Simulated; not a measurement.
Here is a calculation.

File input.yaml:

```yaml
crystal:
  lattice:
    - [6.3464495577, 0.0, 0.0]
    - [0.0, 3.49421554, 0.0]
    - [-0.5490254083, 0.0, 14.8561586148]
  atoms:
    - { symbol: Te, position: [0.06308657, 0.5, 0.40139181] }
    - { symbol: Te, position: [0.93626097, 0.0, 0.59892358] }
    - { symbol: Te, position: [0.56720469, 0.0, 0.36206281] }
    - { symbol: Te, position: [0.43253951, 0.5, 0.63827401] }
    - { symbol: Te, position: [0.09104745, 0.0, 0.13792275] }
    - { symbol: Te, position: [0.90945389, 0.5, 0.86175202] }
    - { symbol: Te, position: [0.58109276, 0.5, 0.09854983] }
    - { symbol: Te, position: [0.41934698, 0.0, 0.90115399] }
    - { symbol: Mo, position: [0.31968622, 0.0, 0.50682682] }
    - { symbol: Mo, position: [0.6797845, 0.5, 0.49352002] }
    - { symbol: Mo, position: [0.1814915, 0.5, 0.00653163] }
    - { symbol: Mo, position: [0.81900395, 0.0, 0.99308972] }
hamiltonian:
  xc: rpbe
  pseudopotentials: { kind: paw }
  dispersion: d3bj
kpoints:
  mp_grid: { grid: [3, 6, 2] }
scf:
  occupations: { method: fermi_dirac, width: 0.05 }
output:
  forces: true
  stress: true
  eigenvalues: true
  write_density: true
  write_potential: true
  elf: true
  volumetric_format: npy
relax:
  f_tol: 0.01
  max_steps: 40
  cell: { stress_tol: 0.05 }
```

Potentials or basis: built-in PAW.

Command:

```bash
$ dft run input.yaml --threads 4 --pin off --max-ram 11264MiB --backend cpu --events-out ev --progress --plain --runs-dir out
```

**Question.** Estimate the relaxed cell.

**Answer.** a = 5.947 Å, b = 3.162 Å, c = 12.150 Å, α = 90.00°, β = 97.41°, γ = 90.00°.

**Question.** Predict the relaxed volume.

**Answer.** 18.88 Å³/atom.

**Question.** Predict the band gap on the k mesh.

**Answer.** None (metal or under the smearing width).

The path:
| step | energy change (eV) | largest force (eV/Å) | volume (Å³) |
| --- | --- | --- | --- |
| 1 | 0.0000 | 1.1872 | 329.45 |
| 2 | -2.8562 | 1.5323 | 292.73 |
| 3 | -4.3494 | 0.8707 | 267.27 |
| 4 | -5.5413 | 0.6956 | 244.30 |
| 5 | -6.2094 | 0.4550 | 232.28 |
| 6 | -6.6753 | 0.4468 | 227.95 |
| 7 | -6.8140 | 0.3381 | 226.98 |
| 8 | -6.8466 | 0.0487 | 226.50 |
| 9 | -6.8479 | 0.0118 | 226.54 |
| 10 | -6.8480 | 0.0031 | 226.57 |
| 11 | -6.8317 | 0.0027 | 226.57 |

Caveat: the volume moved by over 15 %; the plane-wave basis is chosen anew once the cell has moved, so the energies of steps on either side of that aren't comparable; the PAW data sets come from PBE, with cores solved anew for the run's functional, which leaves a small shift of forces and pressure. The run has no spin-orbit coupling, so splittings on Te are missing.

Cost: the RPBE+D3(BJ) cell relaxation behind this (12 atoms in its input) needed 4 min of wall time on 4 threads of Arm Neoverse V2, with a peak memory of 1.2 GiB. The host was shared, so the time is rough. The program was a development build.
